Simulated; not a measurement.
# TbAs: a trial structure relaxed

The task: take a trial cell of TbAs to zero force and stress.

Method: DFT PBE, scalar-relativistic, plane waves, PAW; 4f electrons in the core of a trivalent norm-conserving potential.

**The experiment to reproduce.**

A printed reference work, data compilation reports, for a bulk crystal of TbAs: lattice constant a 5.827 Å.

How close the calculation comes is told below.

## 1. Starting point

The structure is cubic, space group Fm-3m (No. 225). The conventional cell has a = 5.850 Å, b = 5.850 Å, c = 5.850 Å, α = 90.00°, β = 90.00°, γ = 90.00°. Tb (site symmetry m-3m) has 6 As at 2.93 Å in its first shell of neighbours. Around As (site symmetry m-3m) lie 6 Tb at 2.93 Å.

Structure file:

```
CELL_PARAMETERS angstrom
0.00000 2.92500 2.92500
2.92500 0.00000 2.92500
2.92500 2.92500 0.00000
ATOMIC_POSITIONS crystal
Tb 0.00000 0.00000 0.00000
As 0.50000 0.50000 0.50000
```

Recipe of the guess: species swapped into a database cell of CaSe (Fm-3m, No. 225), with Tb on the Ca sites and As on the Se sites. Its size is a rough estimate.

## 2. Probe: one point on a coarse mesh

Contents of input.yaml:

```yaml
crystal:
  lattice:
    - [0.0, 2.9250014, 2.9250014]
    - [2.9250014, 0.0, 2.9250014]
    - [2.9250014, 2.9250014, 0.0]
  atoms:
    - { symbol: Tb, position: [0.0, 0.0, 0.0] }
    - { symbol: As, position: [0.5, 0.5, 0.5] }
basis:
  ecutwfc: 690
kpoints:
  mp_grid: { grid: [6, 6, 6] }
hamiltonian:
  xc: pbe
  pseudopotentials:
    kind: paw
    paw: { Tb: "pseudopotentials/pbe/nc/lanthanide_3plus/Tb.nc.paw" }
scf:
  occupations: { method: gaussian, width: 0.1 }
  lower_state_search: "off"
output:
  forces: true
  stress: true
  eigenvalues: true
```

Command:

```
$ dft run input.yaml --threads 1 --pin off --max-ram 2560MiB --backend cpu --events-out ev --progress --plain --runs-dir out
```

What it wrote, cut to the lines that bear on the results:

```text
[...]
SCF converged after 7 iterations
Free energy (F): -6019.684234 eV
[...]
E sigma→0 (E₀):  -6019.683062 eV
Entropy (-TS):   -0.002344 eV (-1.172 meV/atom)
Fermi energy:    10.538767 eV
[...]
--- Forces (eV/Å), atoms counted from 1 ---
  atom   1  Tb    -0.00000000     0.00000000    -0.00000000
  atom   2  As     0.00000000    -0.00000000    -0.00000000
[...]
--- Stress (GPa, compression-positive) ---
       -0.122293      -0.000000      -0.000000
       -0.000000      -0.122293      -0.000000
       -0.000000       0.000000      -0.122293
  P = ⅓ Tr σ = -0.1223 GPa (-1.223 kbar)
--- Band table (eV; the first three rows and the last of 16) ---
  k-point 0: bands = ["-34.9398", "-23.6676", "-23.6676", "-23.6533", "-23.6533", "-23.6533", "-11.5936", "-11.5936", "-11.5936", "-0.2044", "11.2557", "11.2557", "11.2557", "12.1260", "12.1260", "12.1260", "12.9398"]
[...]
```

Run time: 1.7 s. Hardware: 1 thread of Arm Neoverse V2, shared host; peak memory 0.29 GiB.

Read-out: pressure -0.1 GPa, largest force 0.00 eV/Å, gap on this mesh none (metal). The relaxation goes to the converged mesh at once.

## 3. Final relaxation

input.yaml: that of step 2 with these lines changed.

```diff
@@ -11,3 +11,3 @@
 kpoints:
-  mp_grid: { grid: [6, 6, 6] }
+  mp_grid: { grid: [16, 16, 16] }
 hamiltonian:
@@ -19,3 +19,2 @@
   occupations: { method: gaussian, width: 0.1 }
-  lower_state_search: "off"
 output:
@@ -24 +23,10 @@
   eigenvalues: true
+  write_density: true
+  write_potential: true
+  elf: true
+  volumetric_format: npy
+relax:
+  adjacent_minimum: "off"
+  f_tol: 0.01
+  max_steps: 80
+  cell: { stress_tol: 0.05 }
```

Command:

```
$ dft run input.yaml --threads 1 --pin off --max-ram 2560MiB --backend cpu --events-out ev --progress --plain --runs-dir out
```

What it wrote:

```text
Warning: RAYON_NUM_THREADS=1 ignored (pool sized by the plan → 1); use --threads N
Tb: read from a norm-conserving record beside PAW files; such a site has no one-centre terms, and under a hybrid no exact exchange with its core (scaled_semilocal), whatever hamiltonian.pseudopotentials.frozen_core_exchange says
Engine: dft, aarch64-unknown-linux-gnu
Pseudopotentials: kind: paw
Pseudopotential: Tb, nc, valence charge 11, recommended cutoff 680.284656 eV (normal), <dir>
Pseudopotential: As, paw, valence charge 15, recommended cutoff 420 eV (normal), As.paw
Functional definition: PBE
  parameter kappa = 0.804
  parameter beta = 0.06672455060314922
  exchange = pbe_x(kappa = kappa, mu = beta*pi^2/3)
  correlation = pbe_c(beta = beta)
Crystal: 2 atoms, lattice volume = 50.050 Å³
Basis set: ecut = 690 eV, 2085 PW (Γ), exchange–correlation on 72×72×72 points (8 copies of the dense FFT grid, shifted against one another)
Bands: 17, of which v1, the nominal top of the filled ones, is band 13 counted from 1 (12 counted from 0)
Symmetry: 48 space group operations
Space group: Fm-3m (ITA 225), of the structure as read, at distance tolerance 3.7e-5 Å
k-points: 145 of 4096
Non-local potential: Tb, projectors of the file, l = 0: 2, l = 1: 2, l = 2: 2, l = 3: 1
Non-local potential: As, projectors of the file, l = 0: 2, l = 1: 2, l = 2: 3, l = 3: 1
PAW form: soft (Blöchl's): semilocal exchange-correlation on the pseudo side does not see the compensation charge
PAW one-centre angular grid: As, 590 points (default); XC on 64 Gauss nodes
Initial density: superposition of atomic densities (chi_scale 0.1, normalization cell)
Initial wavefunctions: pseudopotential atomic-orbital guess
Functional: x = pbe(κ = 0.804, μ = 0.2195149727645171), c = pbe(β = 0.06672455060314922)
SCF iter   1: F=—  HF=-6019.932460 eV  |F-HF|=—  |Δ(HF+E_count)|=         —  Δρ=3.26e-2  dr2=1.02e0  ethr=3.10e-3  ⟨swp⟩=6.4  Hψ=12401  notcnv=0
preconditioner: auto → Kerker (q_TF=auto, 2.446 Å⁻¹)  [metal: Δε(μ)=0.042 eV  Ē_g=8.015 eV  σ=0.100 eV  W_gap=0.23  n_scr=14 (ndim 8)  ℏωp=14.8 eV  f_vac=0.000  D(μ)=0.13/eV (n_scr^D=0)]
SCF iter   2: F=—  HF=-6019.756490 eV  |F-HF|=—  |Δ(HF+E_count)|=   1.76e-1  Δρ=1.95e-2  dr2=3.36e-1  ethr=3.10e-3  ⟨swp⟩=2.0  Hψ=4205  notcnv=0
SCF iter   3: F=—  HF=-6019.695837 eV  |F-HF|=—  |Δ(HF+E_count)|=   6.07e-2  Δρ=4.47e-3  dr2=1.00e-2  ethr=1.29e-3  ⟨swp⟩=4.0  Hψ=5371  notcnv=0
SCF iter   4: F=—  HF=-6019.690312 eV  |F-HF|=—  |Δ(HF+E_count)|=   5.53e-3  Δρ=2.42e-3  dr2=1.54e-3  ethr=3.86e-5  ⟨swp⟩=2.7  Hψ=4898  notcnv=0
SCF iter   5: F=—  HF=-6019.691529 eV  |F-HF|=—  |Δ(HF+E_count)|=   1.22e-3  Δρ=3.69e-4  dr2=7.97e-5  ethr=5.92e-6  ⟨swp⟩=2.1  Hψ=2971  notcnv=0
SCF iter   6: F=—  HF=-6019.691573 eV  |F-HF|=—  |Δ(HF+E_count)|=   4.44e-5  Δρ=1.09e-4  dr2=9.85e-6  ethr=3.07e-7  ⟨swp⟩=2.7  Hψ=3324  notcnv=0
SCF iter   7: F=—  HF=-6019.691575 eV  |F-HF|=—  |Δ(HF+E_count)|=   1.78e-6  Δρ=2.49e-5  dr2=3.90e-7  ethr=3.79e-8  ⟨swp⟩=2.5  Hψ=3251  notcnv=0
SCF iter   8: F=-6019.691575 eV  HF=-6019.691575 eV  |F-HF|=7.00e-10  |Δ(HF+E_count)|=   4.14e-8  Δρ=3.72e-6  dr2=5.72e-9  ethr=3.85e-10  ⟨swp⟩=11.0  Hψ=17667  notcnv=0
SCF 1 converged in 8 iterations: F = -6019.691575 eV  dr2 = 5.72e-9
relax step   1: F+E_penalty+E_count = -6019.69157510 eV  Δ(F+E_penalty+E_count) = +0.000e0 eV  max|allowed force component| = 1.643e-30 eV/Å  Δτ_max = 0.0000 Å  P = -0.252 GPa  Ω = 50.050 Å³  (8 SCF iters, dr2 threshold 1.00e-7 eV, accepted)
Crystal: 2 atoms, lattice volume = 49.710 Å³
Initial density: handed on by an earlier stage of this run
Initial wavefunctions: those handed on with the density
iter 1 solved again at ethr=9.88e-8 eV; its pass at ethr=3.10e-3 eV (dr2=2.57e-5 eV) is discarded
SCF iter   1: F=—  HF=-6019.691573 eV  |F-HF|=—  |Δ(HF+E_count)|=         —  Δρ=1.68e-4  dr2=2.23e-5  ethr=9.88e-8  ⟨swp⟩=3.3  Hψ=16749  notcnv=0
preconditioner: auto → Kerker (q_TF=auto, 2.449 Å⁻¹)  [metal: Δε(μ)=0.053 eV  Ē_g=7.519 eV  σ=0.100 eV  W_gap=0.28  n_scr=14 (ndim 8)  ℏωp=14.9 eV  f_vac=0.000  D(μ)=0.25/eV (n_scr^D=0)]
SCF iter   2: F=—  HF=-6019.691569 eV  |F-HF|=—  |Δ(HF+E_count)|=   3.56e-6  Δρ=1.09e-4  dr2=9.05e-6  ethr=8.58e-8  ⟨swp⟩=1.5  Hψ=2538  notcnv=0
SCF iter   3: F=—  HF=-6019.691567 eV  |F-HF|=—  |Δ(HF+E_count)|=   1.72e-6  Δρ=2.72e-5  dr2=5.85e-7  ethr=3.48e-8  ⟨swp⟩=3.0  Hψ=3519  notcnv=0
SCF iter   4: F=—  HF=-6019.691567 eV  |F-HF|=—  |Δ(HF+E_count)|=   5.40e-8  Δρ=8.77e-6  dr2=4.18e-8  ethr=6.09e-10  ⟨swp⟩=10.7  Hψ=17772  notcnv=0
SCF iter   5: F=-6019.691567 eV  HF=-6019.691567 eV  |F-HF|=5.48e-10  |Δ(HF+E_count)|=   6.00e-8  Δρ=5.45e-6  dr2=9.78e-9  ethr=1.61e-10  ⟨swp⟩=9.2  Hψ=15255  notcnv=0
SCF 2 converged in 5 iterations: F = -6019.691567 eV  dr2 = 9.78e-9
relax step   2: F+E_penalty+E_count = -6019.69156722 eV  Δ(F+E_penalty+E_count) = +7.885e-6 eV  max|allowed force component| = 1.446e-30 eV/Å  Δτ_max = 0.0000 Å  P = +0.274 GPa  Ω = 49.710 Å³  energy of the carried Pulay correction = +1.345e-5 eV  (5 SCF iters, dr2 threshold 1.58e-7 eV, rejected (line search))
Crystal: 2 atoms, lattice volume = 49.887 Å³
iter 1 solved again at ethr=2.56e-8 eV; its pass at ethr=3.10e-3 eV (dr2=6.65e-6 eV) is discarded
SCF iter   1: F=—  HF=-6019.691712 eV  |F-HF|=—  |Δ(HF+E_count)|=         —  Δρ=8.64e-5  dr2=5.77e-6  ethr=2.56e-8  ⟨swp⟩=3.1  Hψ=16409  notcnv=0
preconditioner: auto → Kerker (q_TF=auto, 2.447 Å⁻¹)  [metal: Δε(μ)=0.046 eV  Ē_g=7.506 eV  σ=0.100 eV  W_gap=0.25  n_scr=14 (ndim 8)  ℏωp=14.9 eV  f_vac=0.000  D(μ)=0.25/eV (n_scr^D=0)]
SCF iter   2: F=—  HF=-6019.691711 eV  |F-HF|=—  |Δ(HF+E_count)|=   6.55e-7  Δρ=5.60e-5  dr2=2.32e-6  ethr=2.22e-8  ⟨swp⟩=1.5  Hψ=2540  notcnv=0
SCF iter   3: F=—  HF=-6019.691711 eV  |F-HF|=—  |Δ(HF+E_count)|=   4.18e-7  Δρ=1.37e-5  dr2=1.48e-7  ethr=8.93e-9  ⟨swp⟩=3.0  Hψ=3566  notcnv=0
SCF iter   4: F=—  HF=-6019.691711 eV  |F-HF|=—  |Δ(HF+E_count)|=   1.30e-8  Δρ=4.93e-6  dr2=1.48e-8  ethr=5.70e-10  ⟨swp⟩=2.6  Hψ=3895  notcnv=0
SCF iter   5: F=—  HF=-6019.691711 eV  |F-HF|=—  |Δ(HF+E_count)|=   1.98e-8  Δρ=2.99e-6  dr2=3.22e-9  ethr=5.68e-11  ⟨swp⟩=2.5  Hψ=4280  notcnv=0
SCF iter   6: F=—  HF=-6019.691711 eV  |F-HF|=—  |Δ(HF+E_count)|=  3.93e-10  Δρ=7.69e-7  dr2=3.51e-10  ethr=1.24e-11  ⟨swp⟩=3.0  Hψ=3519  notcnv=0
SCF iter   7: F=-6019.691711 eV  HF=-6019.691711 eV  |F-HF|=1.18e-11  |Δ(HF+E_count)|=  1.17e-10  Δρ=1.46e-7  dr2=7.97e-12  ethr=1.00e-12  ⟨swp⟩=5.2  Hψ=13360  notcnv=0
SCF 3 converged in 7 iterations: F = -6019.691711 eV  dr2 = 7.97e-12
relax step   3: F+E_penalty+E_count = -6019.69171067 eV  Δ(F+E_penalty+E_count) = -1.356e-4 eV  max|allowed force component| = 8.415e-30 eV/Å  Δτ_max = 0.0000 Å  P = -0.001 GPa  Ω = 49.887 Å³  energy of the carried Pulay correction = +6.448e-6 eV  (7 SCF iters, accepted)
Initial wavefunctions: pseudopotential atomic-orbital guess (no wavefunctions were taken with the density)
iter 1 solved again at ethr=2.85e-8 eV; its pass at ethr=3.10e-3 eV (dr2=7.40e-6 eV) is discarded
SCF iter   1: F=—  HF=-6019.691704 eV  |F-HF|=—  |Δ(HF+E_count)|=         —  Δρ=1.68e-6  dr2=9.96e-11  ethr=2.85e-8  ⟨swp⟩=5.0  Hψ=20652  notcnv=0
eigensolver tolerance schedule: the retry pair's looser diagonalisation over-reported the residual by 74327.72 of it (diagonalisation noise at 2.15 of the residual, at the tolerance the schedule requests for it); recorded, not acted on — ethr = c·dr2/N_el stays at c = 1.0e-1
preconditioner: auto → Kerker (q_TF=auto, 2.447 Å⁻¹)  [metal: Δε(μ)=0.047 eV  Ē_g=7.505 eV  σ=0.100 eV  W_gap=0.25  n_scr=14 (ndim 8)  ℏωp=14.9 eV  f_vac=0.000  D(μ)=0.25/eV (n_scr^D=0)]
SCF iter   2: F=—  HF=-6019.691705 eV  |F-HF|=—  |Δ(HF+E_count)|=   1.07e-7  Δρ=9.09e-7  dr2=3.72e-11  ethr=1.00e-12  ⟨swp⟩=3.7  Hψ=6143  notcnv=0
SCF iter   3: F=-6019.691705 eV  HF=-6019.691705 eV  |F-HF|=1.82e-11  |Δ(HF+E_count)|=  1.16e-10  Δρ=3.23e-7  dr2=5.48e-12  ethr=1.00e-12  ⟨swp⟩=8.2  Hψ=12555  notcnv=0
SCF 4 converged in 3 iterations: F = -6019.691705 eV  dr2 = 5.48e-12
relax step   4: F+E_penalty+E_count = -6019.69170454 eV  Δ(F+E_penalty+E_count) = +6.134e-6 eV  max|allowed force component| = 1.288e-29 eV/Å  Δτ_max = 0.0000 Å  P = -0.002 GPa  Ω = 49.887 Å³  stress off target by 1.66e-3 GPa  SCF on the basis re-selected at this cell (its energy is not comparable with the rows above)  (3 SCF iters)
basis re-selected at this cell: Δ(F+E_penalty+E_count) = +6.134e-6 eV, ΔP = -0.000 GPa vs the last step (what re-selecting the basis moved, of the pressure what is left beyond the Pulay correction that the steps carried, after the strain that the cell walked since its last selection, with what the two solves' SCF thresholds leave and, on support functions, any second-order correction that the steps lacked; it is no measure of the basis error at this ecutwfc). This SCF's stress stands 1.66e-3 GPa from its target on what of the cell is left free (relax.cell.stress_tol is 5.00e-2 GPa) and its largest allowed force component is 1.29e-29 eV/Å (relax.f_tol is 1.00e-2 eV/Å): within both
SCF converged after 3 iterations
Free energy (F): -6019.691705 eV
Harris-Foulkes:  -6019.691705 eV  (|F-HF|=1.82e-11)
Internal energy: -6019.690439 eV  (E = F + TS)
E sigma→0 (E₀):  -6019.691072 eV
Entropy (-TS):   -0.001266 eV (-0.633 meV/atom)
Fermi energy:    10.760966 eV
--- Per-component energies (eV) ---
  E_band       = -322.066772
  E_kinetic    = 384.412979
  E_local      = -2295.681286  (includes V_loc(G=0)·N_el)
  E_nonlocal   = -638.974945
  E_hartree    = 1137.451326
  E_xc         = -373.846689
  E_vxc        = -278.342126  (∫ρ·V_xc dr)
  E_paw        = -1835.456809  (= ΣΔE_a)
  E_vpaw       = 231.615958  (= ΣTr[D̂ρ^β])
  E_aug_tail   = -0.000003  (compensation charges beyond the density's cutoff)
  E_ewald      = -2397.595011
  E_smearing   = -0.001266  (= −TS)
  E_closure    = -0.000000  (closes the sum)
  Σ components = -6019.691705   (vs F -6019.691705, Δ=0.00e0)
--- Forces (eV/Å), atoms counted from 1 ---
  atom   1  Tb    -0.00000000     0.00000000     0.00000000
  atom   2  As     0.00000000    -0.00000000    -0.00000000
  max |Σ_I F_I| component: 3.68e-30 eV/Å
--- Stress (GPa, compression-positive) ---
       -0.001656      -0.000000      -0.000000
       -0.000000      -0.001656      -0.000000
       -0.000000      -0.000000      -0.001656
  P = ⅓ Tr σ = -0.0017 GPa (-0.017 kbar)
--- Band table (eV; the first three rows and the last of 145) ---
  k-point 0: bands = ["-34.8780", "-23.6427", "-23.6427", "-23.6283", "-23.6283", "-23.6283", "-11.5335", "-11.5335", "-11.5335", "-0.1813", "11.2953", "11.2953", "11.2953", "12.1699", "12.1699", "12.1699", "12.9883"]
  k-point 1: bands = ["-34.8777", "-23.6427", "-23.6427", "-23.6283", "-23.6282", "-23.6282", "-11.5428", "-11.5341", "-11.5341", "-0.1354", "10.8039", "10.9994", "10.9994", "12.2765", "12.2765", "12.3669", "13.3158"]
  k-point 2: bands = ["-34.8767", "-23.6428", "-23.6428", "-23.6282", "-23.6282", "-23.6282", "-11.5689", "-11.5357", "-11.5357", "-0.0015", "9.9491", "10.4736", "10.4736", "12.4823", "12.4823", "12.5458", "14.0458"]
  k-point 144: bands = ["-34.8660", "-23.6429", "-23.6416", "-23.6278", "-23.6278", "-23.6270", "-11.6630", "-11.6630", "-11.6135", "1.0081", "8.4053", "8.5327", "8.5327", "13.6151", "13.6151", "14.6028", "15.5568"]
--- Relaxed structure (3 steps of the walk, 2 accepted, 1 SCFs on fresh bases) ---
  F+E_penalty+E_count = -6019.69170454 eV   max|allowed force component| = 1.288e-29 eV/Å   (the final SCF, on the basis selected at the relaxed cell)
  cell:  # Å, volume = 49.8872 Å³
    - [3.184607520559744e-34, 2.921817221878728, 2.921817221878728]
    - [2.921817221878728, 5.22275633371798e-34, 2.921817221878728]
    - [2.921817221878728, 2.921817221878728, -2.0381488131582358e-34]
  atoms:
    - { symbol: Tb, position: [2.7680996078973804e-48, -2.417213742107572e-48, -2.88506156316065e-48] }
    - { symbol: As, position: [0.49999999999999994, 0.49999999999999994, 0.49999999999999994] }
```

Wall time 59 s (1 thread of Arm Neoverse V2, shared host); peak memory 0.48 GiB.

Step by step:

| step | E - E(step 1) (eV/cell) | largest force component (eV/Å) | pressure (GPa) | volume (Å³) |
| --- | --- | --- | --- | --- |
| 1 | 0.0000 | 0.0000 | -0.25 | 50.05 |
| 2 | 0.0000 | 0.0000 | 0.27 | 49.71 |
| 3 | -0.0001 | 0.0000 | 0.00 | 49.89 |
| 4 | -0.0001 | 0.0000 | 0.00 | 49.89 |

Step 1 is the start. Step 4 repeats the geometry before it on a plane-wave basis chosen anew for that cell, so its energy need not be comparable with the rows above. Step 2 was tried and not accepted.

Lengths and angles in the start's conventional setting:

|  | before | after | change |
| --- | --- | --- | --- |
| a (Å) | 5.850 | 5.844 | -0.1 % |
| b (Å) | 5.850 | 5.844 | -0.1 % |
| c (Å) | 5.850 | 5.844 | -0.1 % |
| volume (Å³/atom) | 25.03 | 24.94 | -0.3 % |
| shortest distance (Å) | 2.925 | 2.922 | -0.1 % |
| space group (0.01 Å) | Fm-3m | Fm-3m | same |

Forces and stress were held to the start's 48 operations: a distortion of lower symmetry was not tested.

Axes a, b and c in the maps are those of this run's conventional cell (a, b, c = 5.844, 5.844, 5.844 Å).

Density in a lattice plane of the grid's cell (edges 5.84 and 5.84 Å, at 0.000 of the third edge), which holds Tb and As.

Ten even steps from '0' (0.08 e/Å³) to '9' (29.45 e/Å³):
```
000000000014641000000000
000000000000100000000000
000000000000000000000000
000000000000000000000000
000000000000000000000000
000000000000000000000000
000000000000000000000000
100000000000000000000000
641000000000000000000014
972000000000000000000027
641000000000000000000014
100000000000000000000000
000000000000000000000000
000000000000000000000000
000000000000000000000000
000000000000000000000000
000000000000000000000000
000000000000100000000000
000000000014641000000000
000000000027972000000000
```
Columns run along the first of these edges and rows up along the second, over one cell in 24 and 20 even steps from the bottom left corner. Atoms in the plane (fractional): Tb at (0.00, 0.00), Tb at (0.50, 0.50), As at (0.00, 0.50), As at (0.50, 1.00).

ELF in the same plane.

Ten even steps from '0' (0.00) to '9' (0.87):
```
369952378752225787325996
999721378776567787313799
875311368887778886311357
221101246777777764210112
333322222333333322222333
777764210112221101246777
778886311357875311368887
567787312799999731378776
225787325996369952378752
224687326982028962378642
225787325996369952378752
567787313799999721378776
778886311357875311368887
777764210112221101246777
333322222333333322222333
221101246777777764210112
875311368887778886311357
999731378776567787312799
369952378752225787325996
028962378642224687326982
```
Columns run along the first of these edges and rows up along the second, over one cell in 24 and 20 even steps from the bottom left corner. Atoms in the plane (fractional): Tb at (0.00, 0.00), Tb at (0.50, 0.50), As at (0.00, 0.50), As at (0.50, 1.00).

Both are smooth fields of the valence electrons: close to the nuclei they are not physical.

Outside the cores ELF peaks at 0.72 beside As, off the lines to its neighbours, 1.2 Å from As.

## 4. Outcome

| quantity | value |
| --- | --- |
| symmetry at the end (tolerance 0.05 Å) | space group Fm-3m (No. 225) |
| conventional cell | a = 5.844 Å, b = 5.844 Å, c = 5.844 Å, α = 90.00°, β = 90.00°, γ = 90.00° |
| volume | 24.94 Å³/atom |
| energy over the elements | -1.55 eV/atom |
| gap on the mesh | none (metal) |

What this shows: The space group Fm-3m (No. 225) is kept, at nearly the size of the first guess. A negative formation energy is needed for stability but isn't enough; other structures and compounds were not set against it here. No finished test with a distortion of lower symmetry is shown, so the end may be a saddle point. Spin-orbit coupling is left out for Tb. The lanthanide's 4f electrons sit in the core of its potential, so it is trivalent by construction and shows no f bands or moments. Against the measured lattice constant a of TbAs, 5.827 Å (a printed reference work, data compilation), the calculated 5.844 Å is off by +0.3 %. That is the cell relaxed with PBE. The calculation is for a static lattice.

